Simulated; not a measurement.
CuO:

```
CELL_PARAMETERS angstrom
0.18960 -2.17229 -2.04314
-2.01972 0.10630 -1.95984
2.38320 2.28584 -4.38944
ATOMIC_POSITIONS crystal
Cu 0.45623 0.53069 0.48541
Cu 0.97428 0.98587 0.02436
O 0.80166 0.74472 0.73928
O 0.26782 0.23873 0.25095
```

The cell comes from a database or a generator and needn't be the stable form of this composition.

The cell isn't the ideal one: all atoms moved at random, sigma 0.1 Å a component, cell strained at random, sigma 0.1.

Base run:

- Program: an electronic-structure code
- Functional: r2SCAN
- Potentials or basis: built-in PAW
- Cutoff: 500 eV
- Density cutoff: 2000 eV
- k mesh: 10 × 10 × 5
- Occupations: fermi-dirac, width 0.05 eV
- Spin: no spin polarisation
- Hubbard terms: Cu d U = 5 eV

Its results: band gap on the k mesh none (metal or under the smearing width); pressure -8.1 GPa; largest force 1.622 eV/Å.

The run is repeated on the same cell with these changes: hubbard terms from Cu d U = 5 eV to Cu d U = 6 eV. What comes out?

Band gap on the k mesh none (metal or under the smearing width); pressure -7.4 GPa; largest force 1.619 eV/Å.

Caveats: the run has no spin polarisation; U without spin polarisation on a metal has little footing; the PAW data sets come from PBE, with cores solved anew for the run's functional, which leaves a small shift of forces and pressure; forces of over 1 eV/Å show positions far from the minimum, so gaps and moduli don't describe the material at rest.

Not every run made on this cell is shown here.

Cost: of two timed runs behind this (r2SCAN+U band structure; inputs of 4 atoms), the shorter took 64 s of wall time and the longer 80 s, on 2 threads of Arm Neoverse V1. Launch command: `dft run input.yaml --threads 2 --pin off --max-ram 5632MiB --backend cpu --events-out ev --progress --plain --runs-dir out`. The hosts were shared with other jobs. The program was a development build.
